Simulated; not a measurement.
Simulated. Plane-wave DFT: an element X is put into a periodic supercell of the crystal below and the atoms relax. X is one of the candidates, and is told by the neutral defect's formation energy over the elements (uncorrected), its moments where the run had spin, and its relaxed neighbours, eight at most.

```
cell
1.0
    -2.2919    3.7679    3.8789
     2.2919   -3.7679    3.8789
     2.2919    3.7679   -3.8789
Eu Ga
2 4
Direct
  0.2930 0.0430 0.2500
  0.7070 0.9570 0.7500
  0.1034 0.6619 0.4415
  0.7204 0.6619 0.0585
  0.8966 0.3381 0.5585
  0.2796 0.3381 0.9415
```

- host atoms in supercell: 24
- functional: PBE
- wave cutoff: 420 eV
- k mesh: 3, 3, 3
- k shift: 0, 0, 0 mesh steps
- gaussian smearing: 0.05 eV
- start displacement: 0.03 angstrom
- electrons started on: no chosen atoms
- candidate elements: H, F, Mg, Ca, Ti, Ba
- found formation energy: 1.806 eV
- found moment change of cell: -5.12 muB
- found absolute moment of cell: 52.08 muB
- found largest move from host sites: 0.197 angstrom
- found added atom moment: 1.25 muB

```
supercell vector  supercell times a (host cell vectors)  supercell times b (host cell vectors)  supercell times c (host cell vectors)
               A                                      1                                     -1                                      0
               B                                     -1                                     -1                                     -2
               C                                      1                                      2                                      1
```

```tsv
change element	change kind	change place a (host cell vectors)	change place b (host cell vectors)	change place c (host cell vectors)
X	on Eu	0.293	-0.957	-0.75
```

```
found neighbour element  found neighbour distance (angstrom)
                     Ga                                2.985
                     Ga                                2.986
                     Ga                                2.992
                     Ga                                2.993
                     Ga                                3.124
                     Ga                                3.128
                     Ga                                3.223
                     Ga                                3.224
```

Q: Which element is X?

A: Ti.

Caveats: 4f shell without a U, which puts 4f levels too near the Fermi level; open f or d shells may hold a state above the lowest; one random start near the defect, so other minima are possible; the supercell is small.

Wall-clock times: PBE single point (24 atoms), 55 s; PBE cell relaxation (6 atoms), 1.8 min; PBE relaxation (24 atoms), 12 min. They ran on 8 threads of Arm Neoverse V2. Launch command: `dft run input.yaml --threads 8 --pin off --max-ram 14336MiB --backend cpu --events-out ev --progress --plain --runs-dir out`. Each time covers all that its run computed. The machines were shared, and the program was a development build.
